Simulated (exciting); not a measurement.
# HgSe (F-43m) in exciting: reference runs, part 2 of 2

exciting sodium.

## 9. Equation of state, PBE, 29.75 Å³/atom (volume scaled by 1.06)

input.xml

```xml
<input>
  <title>HgSe</title>
  <structure speciespath="./" tshift="false">
    <crystal scale="1">
      <basevect>0.000000000000 5.855511733040 5.855511733040</basevect>
      <basevect>5.855511733040 0.000000000000 5.855511733040</basevect>
      <basevect>5.855511733040 5.855511733040 0.000000000000</basevect>
    </crystal>
    <species speciesfile="Hg.xml" rmt="2.29">
      <atom coord="0.000000000000 0.000000000000 0.000000000000"/>
    </species>
    <species speciesfile="Se.xml" rmt="2">
      <atom coord="0.750000000000 0.750000000000 0.750000000000"/>
    </species>
  </structure>
  <groundstate do="fromscratch" ngridk="8 8 8" rgkmax="7.5" gmaxvr="14" lmaxapw="10" lmaxmat="10" lmaxvr="8" xctype="GGA_PBE" stype="Fermi Dirac" swidth="0.00183747" nempty="10" ValenceRelativity="iora*" epsengy="1e-06" epspot="1e-06" maxscl="80" outputlevel="normal"/>
</input>
```

Potentials or basis: all-electron LAPW+lo, shipped species files, valence relativity iora*.

Run with:

```console
$ OMP_NUM_THREADS=1 exciting_smp
```

INFO.OUT:

```text
================================================================================
EXCITING SODIUM started
[... 10 lines left out ...]

 Lattice vectors (cartesian) :
      0.0000000000      5.8555117330      5.8555117330
      5.8555117330      0.0000000000      5.8555117330
      5.8555117330      5.8555117330      0.0000000000

 Reciprocal lattice vectors (cartesian) :
     -0.5365188897      0.5365188897      0.5365188897
      0.5365188897     -0.5365188897      0.5365188897
      0.5365188897      0.5365188897     -0.5365188897

 Unit cell volume                           :     401.5360683486
 Brillouin zone volume                      :       0.6177532555

 Species :    1 (Hg)
     parameters loaded from                 :    Hg.xml
     name                                   :    mercury
     nuclear charge                         :     -80.00000000
     electronic charge                      :      80.00000000
     atomic mass                            :  365653.20120000
     muffin-tin radius                      :       2.29000000
     # of radial points in muffin-tin       :     450

     atomic positions (lattice) :
       1 :   0.00000000  0.00000000  0.00000000

 Species :    2 (Se)
     parameters loaded from                 :    Se.xml
     name                                   :    selenium
     nuclear charge                         :     -34.00000000
     electronic charge                      :      34.00000000
     atomic mass                            :  143935.27480000
     muffin-tin radius                      :       2.00000000
     # of radial points in muffin-tin       :     350

     atomic positions (lattice) :
       1 :   0.75000000  0.75000000  0.75000000

 Total number of atoms per unit cell        :       2

 Spin treatment                             :    spin-unpolarised

 Number of Bravais lattice symmetries       :      48
 Number of crystal symmetries               :      24

 k-point grid                               :       8    8    8
 Total number of k-points                   :      43
 k-point set is reduced with crystal symmetries

 R^MT_min * |G+k|_max (rgkmax)              :       7.50000000
 Species with R^MT_min                      :       2 (Se)
 Maximum |G+k| for APW functions            :       3.75000000
 Maximum |G| for potential and density      :      14.00000000

 G-vector grid sizes                        :      40    40    40
 Total number of G-vectors                  :   18643

 Maximum angular momentum used for
     APW functions                          :      10
     computing H and O matrix elements      :      10
     potential and density                  :       8
     inner part of muffin-tin               :       2

 Total nuclear charge                       :    -114.00000000
 Total electronic charge                    :     114.00000000
 Total core charge                          :      80.00000000
 Total valence charge                       :      34.00000000

 Number of empty states                     :      10
 Total number of valence states             :      28

 Maximum Hamiltonian size                   :     394
 Maximum number of plane-waves              :     368
 Total number of local-orbitals             :      26

 Exchange-correlation type                  :      20
[... 23 lines left out ...]
+ SCF iteration number :    1                                                  +
++++++++++++++++++++++++++++++++++++++++++++++++++++++++++++++++++++++++++++++++
 Total energy                               :    -22081.67274343
 _______________________________________________________________
 Fermi energy                               :         0.14128427
 Kinetic energy                             :     25186.19652190
 Coulomb energy                             :    -46806.19518636
 Exchange energy                            :      -455.09605274
 Correlation energy                         :        -6.57802623

 DOS at Fermi energy (states/Ha/cell)       :         1.81525963

 Electron charges :
     core                                   :        80.00000000
     core leakage                           :         0.00208223
     valence                                :        34.00000000
     interstitial                           :         5.24420974
     charge in muffin-tin spheres :
                  atom     1    Hg          :        77.40834316
                  atom     2    Se          :        31.34744710
     total charge in muffin-tins            :       108.75579026
     total charge                           :       114.00000000

++++++++++++++++++++++++++++++++++++++++++++++++++++++++++++++++++++++++++++++++
+ SCF iteration number :    2                                                  +
++++++++++++++++++++++++++++++++++++++++++++++++++++++++++++++++++++++++++++++++
 Total energy                               :    -22089.41720050
 _______________________________________________________________
 Fermi energy                               :         0.14318308
 Kinetic energy                             :     25180.57807295
 Coulomb energy                             :    -46808.23174298
 Exchange energy                            :      -455.18336943
 Correlation energy                         :        -6.58016104

 DOS at Fermi energy (states/Ha/cell)       :         1.80353609

 Electron charges :
     core                                   :        80.00000000
     core leakage                           :         0.00205836
     valence                                :        34.00000000
     interstitial                           :         5.22903033
     charge in muffin-tin spheres :
                  atom     1    Hg          :        77.52532856
                  atom     2    Se          :        31.24564111
     total charge in muffin-tins            :       108.77096967
     total charge                           :       114.00000000
[... 337 lines left out ...]
 RMS change in effective potential (target) :  0.736692E-09  ( 0.100000E-05)
 Absolute change in total energy   (target) :  0.960885E-06  ( 0.100000E-05)
 Charge distance                   (target) :  0.790030E-09  ( 0.100000E-04)

++++++++++++++++++++++++++++++++++++++++++++++++++++++++++++++++++++++++++++++++
+ SCF iteration number :   15                                                  +
++++++++++++++++++++++++++++++++++++++++++++++++++++++++++++++++++++++++++++++++
 Total energy                               :    -22092.08313411
 _______________________________________________________________
 Fermi energy                               :         0.13858324
 Kinetic energy                             :     25177.59128797
 Coulomb energy                             :    -46807.89827166
 Exchange energy                            :      -455.19511840
 Correlation energy                         :        -6.58103202

 DOS at Fermi energy (states/Ha/cell)       :         1.79400530

 Electron charges :
     core                                   :        80.00000000
     core leakage                           :         0.00204427
     valence                                :        34.00000000
     interstitial                           :         5.22906900
     charge in muffin-tin spheres :
                  atom     1    Hg          :        77.58068070
                  atom     2    Se          :        31.19025030
     total charge in muffin-tins            :       108.77093100
     total charge                           :       114.00000000

 RMS change in effective potential (target) :  0.146541E-09  ( 0.100000E-05)
 Absolute change in total energy   (target) :  0.119715E-06  ( 0.100000E-05)
 Charge distance                   (target) :  0.111126E-09  ( 0.100000E-04)

++++++++++++++++++++++++++++++++++++++++++++++++++++++++++++++++++++++++++++++++
| Convergency criteria checked for the last 2 iterations                       +
| Convergence targets achieved. Performing final SCF iteration                 +
++++++++++++++++++++++++++++++++++++++++++++++++++++++++++++++++++++++++++++++++
 Total energy                               :    -22092.08313412
 _______________________________________________________________
 Fermi energy                               :         0.13858324
 Kinetic energy                             :     25177.59128798
 Coulomb energy                             :    -46807.89827168
 Exchange energy                            :      -455.19511840
 Correlation energy                         :        -6.58103202

 DOS at Fermi energy (states/Ha/cell)       :         1.79400527

 Electron charges :
     core                                   :        80.00000000
     core leakage                           :         0.00204427
     valence                                :        34.00000000
     interstitial                           :         5.22906900
     charge in muffin-tin spheres :
                  atom     1    Hg          :        77.58068070
                  atom     2    Se          :        31.19025030
     total charge in muffin-tins            :       108.77093100
     total charge                           :       114.00000000

++++++++++++++++++++++++++++++++++++++++++++++++++++++++++++++++++++++++++++++++
[... 9 lines left out ...]
| EXCITING SODIUM stopped                                                      =
================================================================================
```

Hardware: 1 thread of Arm Neoverse V2, shared host.

What came out:

```
Free energy                                       : -601156.2078 eV
Band gap on the k mesh                            : none (metal or under the smearing width)
All electrons inside the program's atomic spheres : Hg 77.58; Se 31.19 (radii Hg 2.29, Se 2.0 bohr)
```

Caveat: rgkmax is low for these elements, so energy differences scatter by about 1 meV per atom.

## 10. Equation of state, PBE

Potentials or basis: all-electron LAPW+lo, shipped species files, valence relativity iora*.

This step only gathers the single runs of the series.

Results:

```
Equilibrium volume : outside the volumes run
```

Energy against volume, from the lowest point:
| volume (Å³/atom) | energy (meV/atom) |
| --- | --- |
| 26.383 | 104.88 |
| 26.944 | 74.53 |
| 27.505 | 50.40 |
| 28.067 | 31.88 |
| 28.628 | 17.49 |
| 29.189 | 7.30 |
| 29.751 | 0.00 |

Caveat: the basis is light, so values aren't converged; the minimum lies near or beyond the end of the volumes run. Spin-orbit coupling is left out, which matters for the levels of Hg.
